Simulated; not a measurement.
# InTe: elastic constants, part 3 of 3

Aim: the elastic tensor from the stress of slightly strained cells, and the moduli that follow. Runs: cell and atoms relaxed (PAW); reference run (PAW); cell relaxed at 2 GPa (PAW); at 2 GPa (PAW).

DFT PBEsol.

## (5) At 2 GPa, PAW

Input file input.yaml:

```yaml
crystal:
  lattice:
    - [0.0, 3.04245352526, 3.04245352526]
    - [3.04245352526, 0.0, 3.04245352526]
    - [3.04245352526, 3.04245352526, 0.0]
  atoms:
    - { symbol: In, position: [0.0, 0.0, 0.0] }
    - { symbol: Te, position: [0.5, 0.5, 0.5] }
kpoints:
  mp_grid: { grid: [14, 14, 14] }
scf:
  occupations: { method: fermi_dirac, width: 0.1 }
hamiltonian:
  xc: pbesol
  pseudopotentials: { kind: paw }
elastic:
  mode: relaxed_ion
  stencil: two_point
  amplitude: 0.005
```

Launch:

```bash
dft run input.yaml --threads 1 --pin off --max-ram 2560MiB --backend cpu --events-out ev --progress --plain --runs-dir out
```

Output:

```text
Engine: dft
Pseudopotentials: kind: paw
Pseudopotential: In, paw, valence charge 13, recommended cutoff 420 eV (normal), In.paw
Pseudopotential: Te, paw, valence charge 16, recommended cutoff 420 eV (normal), Te.paw
Functional definition: PBEsol
  exchange = pbesol_x
  correlation = pbesol_c
Crystal: 2 atoms, lattice volume = 56.325 Å³
Basis set: ecut = 420 eV, 1067 PW (Γ), exchange–correlation on 60×60×60 points (8 copies of the dense FFT grid, shifted against one another)
Bands: 19, of which v1, the nominal top of the filled ones, is band 15 counted from 1 (14 counted from 0)
Symmetry: 48 space group operations
Space group: Fm-3m (ITA 225), of the structure as read, at distance tolerance 3.8e-5 Å
k-points: 104 of 2744
Non-local potential: In, projectors of the file, l = 0: 2, l = 1: 2, l = 2: 2, l = 3: 2
Non-local potential: Te, projectors of the file, l = 0: 2, l = 1: 2, l = 2: 2, l = 3: 2
PAW form: soft (Blöchl's): semilocal exchange-correlation on the pseudo side does not see the compensation charge
PAW frozen core: In, regenerated for the run's functional, and the local potential with it (the file was generated under x = pbe(κ = 0.804, μ = 0.2195149727645171), c = pbe(β = 0.06672455060314922))
PAW frozen core: Te, regenerated for the run's functional, and the local potential with it (the file was generated under x = pbe(κ = 0.804, μ = 0.2195149727645171), c = pbe(β = 0.06672455060314922))
PAW one-centre angular grid: In, 590 points (default); XC on 64 Gauss nodes
PAW one-centre angular grid: Te, 590 points (default); XC on 64 Gauss nodes
Initial density: superposition of atomic densities (neutral atoms: chi_scale 0, normalization atom), corrected by the library's trained network
Initial wavefunctions: pseudopotential atomic-orbital guess
Functional: x = pbesol(κ = 0.804, μ = 0.12345679012345678), c = pbesol(β = 0.046)
SCF iter   1: F=—  HF=-12427.499299 eV  |F-HF|=—  |Δ(HF+E_count)|=         —  Δρ=2.97e-3  dr2=6.06e-3  ethr=1.77e-3  ⟨swp⟩=5.8  Hψ=9966  notcnv=0
preconditioner: auto → Kerker (q_TF=auto, 2.443 Å⁻¹)  [metal: Δε(μ)=0.020 eV  Ē_g=14.406 eV  σ=0.100 eV  W_gap=0.05  n_scr=14 (ndim 8)  ℏωp=21.6 eV  f_vac=0.007  D(μ)=0.93/eV (n_scr^D=0)]
SCF iter   2: F=—  HF=-12427.495719 eV  |F-HF|=—  |Δ(HF+E_count)|=   3.58e-3  Δρ=1.84e-3  dr2=2.74e-3  ethr=2.09e-5  ⟨swp⟩=2.5  Hψ=3673  notcnv=0
SCF iter   3: F=—  HF=-12427.495212 eV  |F-HF|=—  |Δ(HF+E_count)|=   5.07e-4  Δρ=7.38e-4  dr2=1.98e-4  ethr=9.44e-6  ⟨swp⟩=2.0  Hψ=3493  notcnv=0
SCF iter   4: F=—  HF=-12427.495079 eV  |F-HF|=—  |Δ(HF+E_count)|=   1.33e-4  Δρ=2.77e-4  dr2=7.46e-5  ethr=6.84e-7  ⟨swp⟩=2.0  Hψ=3494  notcnv=0
SCF iter   5: F=—  HF=-12427.495080 eV  |F-HF|=—  |Δ(HF+E_count)|=   9.09e-7  Δρ=1.75e-4  dr2=2.43e-5  ethr=2.57e-7  ⟨swp⟩=1.1  Hψ=2011  notcnv=0
SCF iter   6: F=—  HF=-12427.495075 eV  |F-HF|=—  |Δ(HF+E_count)|=   4.68e-6  Δρ=3.59e-5  dr2=1.18e-6  ethr=8.37e-8  ⟨swp⟩=3.0  Hψ=3536  notcnv=0
SCF iter   7: F=—  HF=-12427.495074 eV  |F-HF|=—  |Δ(HF+E_count)|=   4.95e-7  Δρ=4.53e-6  dr2=1.67e-8  ethr=4.08e-9  ⟨swp⟩=2.0  Hψ=3497  notcnv=0
SCF iter   8: F=—  HF=-12427.495074 eV  |F-HF|=—  |Δ(HF+E_count)|=   2.54e-9  Δρ=6.28e-7  dr2=2.47e-10  ethr=5.77e-11  ⟨swp⟩=2.0  Hψ=2461  notcnv=0
SCF iter   9: F=—  HF=-12427.495074 eV  |F-HF|=—  |Δ(HF+E_count)|=  9.09e-11  Δρ=9.20e-8  dr2=2.74e-12  ethr=8.50e-13 (applied; sched 1.00e-12)  ⟨swp⟩=2.5  Hψ=3512  notcnv=0
SCF iter  10: F=—  HF=-12427.495074 eV  |F-HF|=—  |Δ(HF+E_count)|=    0.00e0  Δρ=1.55e-8  dr2=1.27e-13  ethr=9.45e-15 (applied; sched 1.00e-12)  ⟨swp⟩=2.2  Hψ=3190  notcnv=0
SCF iter  11: F=-12427.495074 eV  HF=-12427.495074 eV  |F-HF|=1.82e-12  |Δ(HF+E_count)|=  1.82e-12  Δρ=3.02e-9  dr2=4.42e-15  ethr=1.00e-12  ⟨swp⟩=4.5  Hψ=6475  notcnv=0
SCF 1 converged in 11 iterations: F = -12427.495074 eV  dr2 = 4.42e-15
Crystal: 2 atoms, lattice volume = 56.043 Å³
Symmetry: 16 space group operations
k-points: 244 of 2744
Initial density: handed on by an earlier stage of this run
Initial wavefunctions: those handed on with the density
iter 1 solved again at ethr=1.58e-7 eV; its pass at ethr=3.10e-3 eV (dr2=4.59e-5 eV) is discarded
SCF iter   1: F=—  HF=-12427.491099 eV  |F-HF|=—  |Δ(HF+E_count)|=         —  Δρ=2.11e-4  dr2=1.95e-5  ethr=1.58e-7  ⟨swp⟩=3.0  Hψ=29807  notcnv=0
preconditioner: auto → Kerker (q_TF=auto, 2.445 Å⁻¹)  [metal: Δε(μ)=0.019 eV  Ē_g=14.472 eV  σ=0.100 eV  W_gap=0.05  n_scr=14 (ndim 8)  ℏωp=21.6 eV  f_vac=0.001  D(μ)=0.93/eV (n_scr^D=0)]
SCF iter   2: F=—  HF=-12427.491097 eV  |F-HF|=—  |Δ(HF+E_count)|=   1.90e-6  Δρ=1.34e-4  dr2=8.29e-6  ethr=6.74e-8  ⟨swp⟩=1.0  Hψ=4636  notcnv=0
SCF iter   3: F=—  HF=-12427.491097 eV  |F-HF|=—  |Δ(HF+E_count)|=   4.88e-7  Δρ=1.58e-5  dr2=2.17e-7  ethr=2.86e-8  ⟨swp⟩=1.6  Hψ=5332  notcnv=0
SCF iter   4: F=—  HF=-12427.491097 eV  |F-HF|=—  |Δ(HF+E_count)|=   3.52e-7  Δρ=5.65e-6  dr2=2.95e-8  ethr=7.50e-10  ⟨swp⟩=2.2  Hψ=6702  notcnv=0
SCF iter   5: F=—  HF=-12427.491097 eV  |F-HF|=—  |Δ(HF+E_count)|=   2.39e-9  Δρ=1.64e-6  dr2=2.24e-9  ethr=1.02e-10  ⟨swp⟩=2.0  Hψ=8197  notcnv=0
SCF iter   6: F=—  HF=-12427.491097 eV  |F-HF|=—  |Δ(HF+E_count)|=  7.60e-10  Δρ=4.51e-7  dr2=1.52e-10  ethr=7.72e-12  ⟨swp⟩=2.0  Hψ=8119  notcnv=0
SCF iter   7: F=—  HF=-12427.491097 eV  |F-HF|=—  |Δ(HF+E_count)|=  5.09e-11  Δρ=8.50e-8  dr2=3.92e-12  ethr=5.24e-13 (applied; sched 1.00e-12)  ⟨swp⟩=2.5  Hψ=7273  notcnv=0
SCF iter   8: F=—  HF=-12427.491097 eV  |F-HF|=—  |Δ(HF+E_count)|=  1.82e-12  Δρ=2.30e-8  dr2=2.51e-13  ethr=1.35e-14 (applied; sched 1.00e-12)  ⟨swp⟩=2.0  Hψ=6915  notcnv=0
SCF iter   9: F=-12427.491097 eV  HF=-12427.491097 eV  |F-HF|=5.46e-12  |Δ(HF+E_count)|=  1.82e-12  Δρ=6.38e-9  dr2=2.49e-14  ethr=1.00e-12  ⟨swp⟩=5.0  Hψ=15741  notcnv=0
SCF 2 converged in 9 iterations: F = -12427.491097 eV  dr2 = 2.49e-14
Crystal: 2 atoms, lattice volume = 56.607 Å³
Basis set: ecut = 420 eV, 1091 PW (Γ), exchange–correlation on 60×60×60 points (8 copies of the dense FFT grid, shifted against one another)
iter 1 solved again at ethr=7.25e-10 eV; its pass at ethr=3.10e-3 eV (dr2=2.10e-7 eV) is discarded
SCF iter   1: F=—  HF=-12427.498122 eV  |F-HF|=—  |Δ(HF+E_count)|=         —  Δρ=9.96e-5  dr2=2.17e-7  ethr=7.25e-10  ⟨swp⟩=2.6  Hψ=26905  notcnv=0
preconditioner: auto → Kerker (q_TF=auto, 2.441 Å⁻¹)  [metal: Δε(μ)=0.012 eV  Ē_g=14.427 eV  σ=0.100 eV  W_gap=0.03  n_scr=14 (ndim 8)  ℏωp=21.5 eV  f_vac=0.003  D(μ)=0.94/eV (n_scr^D=0)]
SCF iter   2: F=—  HF=-12427.498136 eV  |F-HF|=—  |Δ(HF+E_count)|=   1.34e-5  Δρ=5.06e-5  dr2=6.71e-8  ethr=7.25e-10  ⟨swp⟩=1.0  Hψ=4636  notcnv=0
SCF iter   3: F=—  HF=-12427.498140 eV  |F-HF|=—  |Δ(HF+E_count)|=   4.60e-6  Δρ=1.81e-6  dr2=1.08e-9  ethr=2.32e-10  ⟨swp⟩=1.9  Hψ=4988  notcnv=0
SCF iter   4: F=—  HF=-12427.498140 eV  |F-HF|=—  |Δ(HF+E_count)|=   3.58e-9  Δρ=6.13e-7  dr2=4.52e-11  ethr=3.73e-12  ⟨swp⟩=2.4  Hψ=7172  notcnv=0
SCF iter   5: F=—  HF=-12427.498140 eV  |F-HF|=—  |Δ(HF+E_count)|=  5.51e-10  Δρ=9.93e-8  dr2=5.31e-12  ethr=1.56e-13 (applied; sched 1.00e-12)  ⟨swp⟩=2.0  Hψ=8009  notcnv=0
SCF iter   6: F=—  HF=-12427.498140 eV  |F-HF|=—  |Δ(HF+E_count)|=  7.28e-12  Δρ=2.44e-8  dr2=5.39e-13  ethr=1.83e-14 (applied; sched 1.00e-12)  ⟨swp⟩=2.0  Hψ=5544  notcnv=0
SCF iter   7: F=-12427.498140 eV  HF=-12427.498140 eV  |F-HF|=0.00e0  |Δ(HF+E_count)|=  1.82e-12  Δρ=8.89e-9  dr2=5.17e-14  ethr=1.00e-12  ⟨swp⟩=4.9  Hψ=15597  notcnv=0
SCF 3 converged in 7 iterations: F = -12427.498140 eV  dr2 = 5.17e-14
Symmetry: 8 space group operations
k-points: 428 of 2744
iter 1 solved again at ethr=4.69e-8 eV; its pass at ethr=3.10e-3 eV (dr2=1.36e-5 eV) is discarded
SCF iter   1: F=—  HF=-12427.495026 eV  |F-HF|=—  |Δ(HF+E_count)|=         —  Δρ=7.55e-5  dr2=3.69e-6  ethr=4.69e-8  ⟨swp⟩=3.1  Hψ=50548  notcnv=0
preconditioner: auto → Kerker (q_TF=auto, 2.443 Å⁻¹)  [metal: Δε(μ)=0.003 eV  Ē_g=14.449 eV  σ=0.100 eV  W_gap=0.01  n_scr=14 (ndim 8)  ℏωp=21.6 eV  f_vac=0.003  D(μ)=0.94/eV (n_scr^D=0)]
SCF iter   2: F=—  HF=-12427.495025 eV  |F-HF|=—  |Δ(HF+E_count)|=   7.65e-7  Δρ=4.88e-5  dr2=1.80e-6  ethr=1.27e-8  ⟨swp⟩=1.0  Hψ=8133  notcnv=0
SCF iter   3: F=—  HF=-12427.495026 eV  |F-HF|=—  |Δ(HF+E_count)|=   1.60e-7  Δρ=8.45e-6  dr2=4.49e-8  ethr=6.20e-9  ⟨swp⟩=2.0  Hψ=10054  notcnv=0
SCF iter   4: F=—  HF=-12427.495026 eV  |F-HF|=—  |Δ(HF+E_count)|=   3.98e-9  Δρ=2.04e-6  dr2=3.58e-9  ethr=1.55e-10  ⟨swp⟩=2.4  Hψ=12447  notcnv=0
SCF iter   5: F=—  HF=-12427.495026 eV  |F-HF|=—  |Δ(HF+E_count)|=  1.82e-11  Δρ=6.81e-7  dr2=3.00e-10  ethr=1.23e-11  ⟨swp⟩=2.0  Hψ=14331  notcnv=0
SCF iter   6: F=—  HF=-12427.495026 eV  |F-HF|=—  |Δ(HF+E_count)|=  6.91e-11  Δρ=2.23e-7  dr2=2.15e-11  ethr=1.04e-12  ⟨swp⟩=2.0  Hψ=14373  notcnv=0
SCF iter   7: F=—  HF=-12427.495026 eV  |F-HF|=—  |Δ(HF+E_count)|=  1.27e-11  Δρ=3.45e-8  dr2=5.24e-13  ethr=7.40e-14 (applied; sched 1.00e-12)  ⟨swp⟩=2.3  Hψ=11728  notcnv=0
SCF iter   8: F=-12427.495026 eV  HF=-12427.495026 eV  |F-HF|=1.82e-12  |Δ(HF+E_count)|=  1.82e-12  Δρ=1.06e-8  dr2=5.18e-14  ethr=1.00e-12  ⟨swp⟩=5.0  Hψ=28743  notcnv=0
SCF 4 converged in 8 iterations: F = -12427.495026 eV  dr2 = 5.18e-14
iter 1 solved again at ethr=7.98e-12 eV; its pass at ethr=3.10e-3 eV (dr2=2.31e-9 eV) is discarded
SCF iter   1: F=—  HF=-12427.495025 eV  |F-HF|=—  |Δ(HF+E_count)|=         —  Δρ=2.00e-6  dr2=2.36e-9  ethr=7.98e-12  ⟨swp⟩=3.2  Hψ=51825  notcnv=0
SCF iter   2: F=—  HF=-12427.495026 eV  |F-HF|=—  |Δ(HF+E_count)|=   1.22e-7  Δρ=1.32e-6  dr2=1.19e-9  ethr=7.98e-12  ⟨swp⟩=1.0  Hψ=8132  notcnv=0
SCF iter   3: F=—  HF=-12427.495026 eV  |F-HF|=—  |Δ(HF+E_count)|=  1.13e-10  Δρ=2.35e-7  dr2=4.21e-11  ethr=4.10e-12  ⟨swp⟩=1.9  Hψ=8833  notcnv=0
SCF iter   4: F=—  HF=-12427.495026 eV  |F-HF|=—  |Δ(HF+E_count)|=  1.82e-11  Δρ=8.58e-8  dr2=4.58e-12  ethr=1.45e-13 (applied; sched 1.00e-12)  ⟨swp⟩=2.0  Hψ=9899  notcnv=0
SCF iter   5: F=—  HF=-12427.495026 eV  |F-HF|=—  |Δ(HF+E_count)|=  3.64e-12  Δρ=1.38e-8  dr2=1.06e-13  ethr=1.58e-14 (applied; sched 1.00e-12)  ⟨swp⟩=2.2  Hψ=11581  notcnv=0
SCF iter   6: F=-12427.495026 eV  HF=-12427.495026 eV  |F-HF|=5.46e-12  |Δ(HF+E_count)|=    0.00e0  Δρ=4.31e-9  dr2=1.41e-14  ethr=1.00e-12  ⟨swp⟩=4.0  Hψ=26478  notcnv=0
SCF 5 converged in 6 iterations: F = -12427.495026 eV  dr2 = 1.41e-14
SCF converged after 11 iterations
Free energy (F): -12427.495074 eV
Harris-Foulkes:  -12427.495074 eV  (|F-HF|=1.82e-12)
Internal energy: -12427.465075 eV  (E = F + TS)
E sigma→0 (E₀):  -12427.480075 eV
Entropy (-TS):   -0.030000 eV (-15.000 meV/atom)
Fermi energy:    10.324934 eV
--- Per-component energies (eV) ---
  E_band       = -265.928868
  E_kinetic    = 424.245470
  E_local      = -2266.390127  (includes V_loc(G=0)·N_el)
  E_nonlocal   = 60.405066
  E_hartree    = 1200.960481
  E_xc         = -338.007290
  E_vxc        = -205.448168  (∫ρ·V_xc dr)
  E_paw        = -8667.303316  (= ΣΔE_a)
  E_vpaw       = -680.661908  (= ΣTr[D̂ρ^β])
  E_aug_tail   = -0.000164  (compensation charges beyond the density's cutoff)
  E_ewald      = -2841.985913
  E_core_change = 0.610718  (= ΣΔE_core)
  E_smearing   = -0.030000  (= −TS)
  E_closure    = 0.000000  (closes the sum)
  Σ components = -12427.495074   (vs F -12427.495074, Δ=0.00e0)
--- Forces (eV/Å), atoms counted from 1 ---
  atom   1  In    -0.00000000     0.00000000     0.00000000
  atom   2  Te     0.00000000    -0.00000000    -0.00000000
  max |Σ_I F_I| component: 2.85e-29 eV/Å
--- Stress (GPa, compression-positive) ---
        1.996297       0.000000       0.000000
        0.000000       1.996297      -0.000000
       -0.000000      -0.000000       1.996297
  P = ⅓ Tr σ = 1.9963 GPa (19.963 kbar)
--- Band table (eV; the first three rows and the last of 104) ---
  k-point 0: bands = ["-26.7418", "-26.7418", "-26.7372", "-26.7372", "-26.7372", "-4.3605", "-4.3605", "-4.3335", "-4.3335", "-4.3335", "-2.5869", "8.2217", "8.6300", "8.6300", "8.6300", "15.7055", "15.7055", "15.7055", "15.8355"]
  k-point 1: bands = ["-26.7418", "-26.7418", "-26.7372", "-26.7371", "-26.7371", "-4.3621", "-4.3621", "-4.3335", "-4.3322", "-4.3322", "-2.5415", "7.4000", "8.6369", "8.6369", "9.3862", "15.1267", "15.2860", "15.2860", "15.9673"]
  k-point 2: bands = ["-26.7418", "-26.7418", "-26.7371", "-26.7370", "-26.7370", "-4.3673", "-4.3673", "-4.3338", "-4.3283", "-4.3283", "-2.4081", "6.3945", "8.6592", "8.6592", "10.1810", "14.4200", "14.5661", "14.5661", "15.9266"]
  k-point 103: bands = ["-26.7421", "-26.7411", "-26.7367", "-26.7362", "-26.7351", "-4.5387", "-4.3702", "-4.3302", "-4.3143", "-4.2840", "-0.6218", "4.6935", "5.4363", "5.8777", "10.4219", "13.2331", "14.9892", "16.2075", "18.3421"]
--- Elastic constants: 2 strain directions × 2 members + reference (group order 48) ---
  dense FFT box of the reference and of every strained cell: 30×30×30
  strains applied: 11, 23; error gains: componentwise 1.00 (the most a stress slope's error grows in a printed constant), spectral 1.73 (1 for all six strains in a standard setting)
  C = ∂σ_k/∂η_j (tension-positive GPa; Voigt order 11 22 33 23 13 12):
       103.245     34.452     34.452      0.000     -0.000     -0.000
        34.452    103.245     34.452     -0.000      0.000      0.000
        34.452     34.452    103.245      0.000      0.000     -0.000
         0.000      0.000      0.000      9.716      0.000      0.000
         0.000     -0.000     -0.000      0.000      9.716      0.000
         0.000     -0.000      0.000     -0.000     -0.000      9.716
  reference stress σ⁰ (GPa):     -1.996     -1.996     -1.996      0.000      0.000     -0.000
  C* (energy form; C + prestress term) asymmetry max|C*_kj − C*_jk| = 1.421e-14 GPa — a small one proves nothing (zero by symmetry where the batch's group is 432, −43m or m−3m); a large one is finite-difference/SCF noise where every solve meets its electron count
  moduli (Voigt/Reuss/Hill, GPa): K = 57.38/57.38/57.38   G = 19.59/13.63/16.61   E = 45.44   ν = 0.368
  mechanically stable: yes (min eigenvalue of sym C = 9.72 GPa)
  strain η (Voigt 11):  stress-route row diagonal C_11 = 103.24 GPa, energy-path curvature d²(F+E_count+ΔE)/dδ²/Ω₀ = 103.18 GPa
         δ    σ_11 (GPa)             F (eV)   n_scf  n_hpsi   n_pw
    -5.000e-3      -2.5346      -12427.4910968       9   97346   1113   relax 0 steps, max|allowed force component| 9.47e-30 eV/Å
     5.000e-3      -1.5022      -12427.4981404       7   77453   1124   relax 0 steps, max|allowed force component| 7.10e-30 eV/Å
  strain η (Voigt 23):  stress-route row diagonal C_44 = 9.72 GPa, energy-path curvature d²(F+E_count+ΔE)/dδ²/Ω₀ = 10.72 GPa
         δ    σ_23 (GPa)             F (eV)   n_scf  n_hpsi   n_pw
    -5.000e-3      -0.0486      -12427.4950256       8  158447   1119   relax 0 steps, max|allowed force component| 8.44e-29 eV/Å
     5.000e-3       0.0486      -12427.4950256       6  124814   1119   relax 0 steps, max|allowed force component| 2.52e-29 eV/Å
```

Wall time 52 s (1 thread of Intel Xeon Platinum 8488C (Sapphire Rapids), shared host); peak memory 0.72 GiB.

C in GPa (Voigt order xx, yy, zz, yz, xz, xy):

```
103.2  34.5  34.5   0.0   0.0   0.0
 34.5 103.2  34.5   0.0   0.0   0.0
 34.5  34.5 103.2   0.0   0.0   0.0
  0.0   0.0   0.0   9.7   0.0   0.0
  0.0   0.0   0.0   0.0   9.7   0.0
  0.0   0.0   0.0   0.0   0.0   9.7
```

## (6) All runs together

```
              run    C11   C12   C44     K     G     E  Poisson ratio
ions relaxed, PAW   81.4  30.9  10.5  47.8  15.0  40.8          0.358
    at 2 GPa, PAW  103.2  34.5   9.7  57.4  16.6  45.4          0.368
```

Constants and moduli in GPa; K, G and E are Hill averages.

## (7) Summary of results

The summary covers parts 1 to 3.

```
                           quantity           value
                          C11 (PAW)          81 GPa
                          C12 (PAW)          31 GPa
                          C44 (PAW)          10 GPa
    bulk, shear and Young's modulus  48, 15, 41 GPa
Debye temperature from sound speeds           158 K
         universal anisotropy index            0.99
```

In words: All eigenvalues are positive, so the crystal is mechanically stable; by PAW K = 48 and G = 15 GPa, K/G = 3.18, on the ductile side of Pugh's rough line at 1.75, which was drawn for metals. Young's modulus runs from 29 to 64 GPa with direction. At 2 GPa K rises to 57 GPa. Cautions: frozen-core PAW files fitted under PBE, their cores solved anew for the functional of the run; responses of metals move with mesh and smearing.
